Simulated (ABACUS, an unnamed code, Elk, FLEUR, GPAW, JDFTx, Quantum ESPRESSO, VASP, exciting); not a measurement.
# Ta: programs and potentials compared

```
Ta
1.0
    -1.65128    1.65128    1.65128
     1.65128   -1.65128    1.65128
     1.65128    1.65128   -1.65128
Ta
1
Direct
  0.00000 0.00000 0.00000
```

Alike in all runs: task equation of state; functional PBE; k mesh 11 × 11 × 11; occupations fermi-dirac, width 0.05 eV; no spin polarisation; no spin-orbit coupling.

```json
{"program and potentials": "exciting, all-electron LAPW+lo, shipped species files, valence relativity iora*", "plane-wave cutoff (eV)": "-", "notes": "-", "equilibrium volume (Å³/atom)": "18.24", "bulk modulus (GPa)": "193.7"}
{"program and potentials": "GPAW, GPAW PAW data sets (gpaw-data 1.2.1)", "plane-wave cutoff (eV)": "600", "notes": "-", "equilibrium volume (Å³/atom)": "18.27", "bulk modulus (GPa)": "194.4"}
{"program and potentials": "FLEUR, all-electron, FLAPW", "plane-wave cutoff (eV)": "-", "notes": "-", "equilibrium volume (Å³/atom)": "18.24", "bulk modulus (GPa)": "193.2"}
{"program and potentials": "Quantum ESPRESSO, SSSP 1.3 efficiency PBE", "plane-wave cutoff (eV)": "748", "notes": "-", "equilibrium volume (Å³/atom)": "18.23", "bulk modulus (GPa)": "195.1"}
{"program and potentials": "JDFTx, PseudoDojo-SR-PBE-0.5-standard", "plane-wave cutoff (eV)": "789", "notes": "-", "equilibrium volume (Å³/atom)": "18.24", "bulk modulus (GPa)": "194.7"}
{"program and potentials": "ABACUS, PseudoDojo NC SR 0.4.1 PBE standard, plane waves", "plane-wave cutoff (eV)": "789", "notes": "-", "equilibrium volume (Å³/atom)": "18.24", "bulk modulus (GPa)": "194.6"}
{"program and potentials": "unnamed code, all-electron LAPW, scalar-relativistic", "plane-wave cutoff (eV)": "-", "notes": "-", "equilibrium volume (Å³/atom)": "18.24", "bulk modulus (GPa)": "193.4"}
{"program and potentials": "VASP, PBE PAW files Ta_pv, 520 eV", "plane-wave cutoff (eV)": "520", "notes": "-", "equilibrium volume (Å³/atom)": "18.26", "bulk modulus (GPa)": "195.8"}
{"program and potentials": "unnamed code, unnamed-code PAW (earlier soft set)", "plane-wave cutoff (eV)": "420", "notes": "-", "equilibrium volume (Å³/atom)": "18.25", "bulk modulus (GPa)": "194.7"}
{"program and potentials": "Elk, all-electron APW+lo, large basis", "plane-wave cutoff (eV)": "-", "notes": "-", "equilibrium volume (Å³/atom)": "18.24", "bulk modulus (GPa)": "193.8"}
```

The equilibrium volume spans 18.23 (Quantum ESPRESSO, SSSP 1.3 efficiency PBE) to 18.27 Å³/atom (GPAW, GPAW PAW data sets (gpaw-data 1.2.1)), with all-electron results at 18.24. The bulk modulus spans 193.2 (FLEUR, all-electron, FLAPW) to 195.8 GPa (VASP, PBE PAW files Ta_pv, 520 eV), with all-electron results at 193.2 to 193.8. For a metal such a mesh isn't converged, which the comparison doesn't need.

Differences between rows come from potentials, basis sets and numerical settings, since the functional is the same but for its coding. Runs on potential files found faulty are left out.

The programs agree almost completely on the equilibrium volume of bcc Ta and slightly less well on its stiffness. Every pseudopotential or PAW row gives a higher bulk modulus than any all-electron row, though the offset is small. It doesn't come from a shorter equilibrium bond: VASP has the highest modulus, 195.8 GPa, at a volume of 18.26 Å³/atom, slightly above the all-electron 18.24. The curvature of the energy curve is more sensitive than its minimum to small errors that vary with volume, and the treatment of the core and semicore states under compression is a possible source.

The large modulus itself reflects the position of Ta in group 5, where the bonding part of the broad 5d band is largely filled and the antibonding part mostly empty, so that cohesion is strong and compression costly. The agreement supports the transferability of these potentials for uniform compression near equilibrium, but doesn't test shear elastic constants, which depend more delicately on the states near the Fermi level.

Wall times, where recorded: PBE equation of state in the unnamed code (2 runs), 5.8 to 25 s each on one thread. Each time covers all that its run computed. The hosts were shared, and the unnamed code was a development build. Quantum ESPRESSO was version 7.5.
